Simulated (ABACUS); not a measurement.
Set up this calculation in ABACUS 3.10.1, as the native input.

| Property | Result |
| --- | --- |
| Task | single point |
| Functional | PBE |
| Potentials or basis | PseudoDojo NC SR 0.4.1 PBE standard |
| Cutoff | 1361 eV |
| Density cutoff | 5442 eV |
| Basis | DZP LCAO (the cutoffs set its grid) |
| k mesh | 8 × 8 × 8 |
| Occupations | fermi-dirac, width 0.05 eV |
| Spin | no spin polarisation |
| Orbital files | Si Si_confined-atom_7au_2s2p1d.orb |
| Radial cutoff of the potentials (pseudo_rcut) | 10 bohr |
| SCF threshold on the density | 1e-07 |
| Max SCF steps | 100 |
| Eigensolver | genelpa |
| Mixing | broyden |
| Mixing share | 0.7 |
| Symmetry key | 1 |
| Bands | 8 |

The system is Si.

```
Si
1.0
     0.00000    2.72185    2.72185
     2.72185    0.00000    2.72185
     2.72185    2.72185    0.00000
Si
2
Direct
  0.50931 0.48936 0.50317
  0.74387 0.75191 0.74386
```

The cell isn't the ideal one: atoms moved at random, drawn with an rms of 0.05 Å.

These files were run (other wordings do the same):

INPUT

```
INPUT_PARAMETERS
suffix              Si
calculation         scf
basis_type          lcao
pseudo_dir          ./
orbital_dir         ./
symmetry            1
dft_functional      pbe
ecutwfc             100
pseudo_rcut         10
nspin               1
nbands              8
ks_solver           genelpa
smearing_method     fd
smearing_sigma      0.00367493
scf_thr             1e-07
scf_nmax            100
mixing_type         broyden
mixing_beta         0.7
cal_force           1
cal_stress          1
out_mul             1
out_chg             1
out_pot             2
out_elf             1
```

STRU

```
ATOMIC_SPECIES
Si 28.0850 Si.upf

NUMERICAL_ORBITAL
Si_confined-atom_7au_2s2p1d.orb

LATTICE_CONSTANT
1.8897261246

LATTICE_VECTORS
0.0000000000 2.7218511865 2.7218511865
2.7218511865 0.0000000000 2.7218511865
2.7218511865 2.7218511865 0.0000000000

ATOMIC_POSITIONS
Direct

Si
0.0
2
0.5093070000 0.4893590000 0.5031720000 1 1 1
0.7438730000 0.7519100000 0.7438630000 1 1 1
```

KPT

```
K_POINTS
0
Gamma
8 8 8 0 0 0
```

Potentials or basis: PseudoDojo NC SR 0.4.1 PBE standard, DZP LCAO (the cutoffs set its grid).

The run is started by

```sh
$ OMP_NUM_THREADS=1 mpirun -np 4 abacus > log
```

It gave:

- Pressure: 2.4 GPa
- Largest force: 0.962 eV/Å
- Band gap on the k mesh: 0.30 eV, indirect (least direct gap 2.04 eV)

Caveat: the atomic orbitals were generated for these runs and aren't a published set; the basis of atomic orbitals isn't converged, which shifts pressures, moduli and gaps.

Run time: 5 s on 4 MPI ranks on AMD EPYC 7B13 (Zen 3) (shared host), peak memory 0.4 GiB a rank.
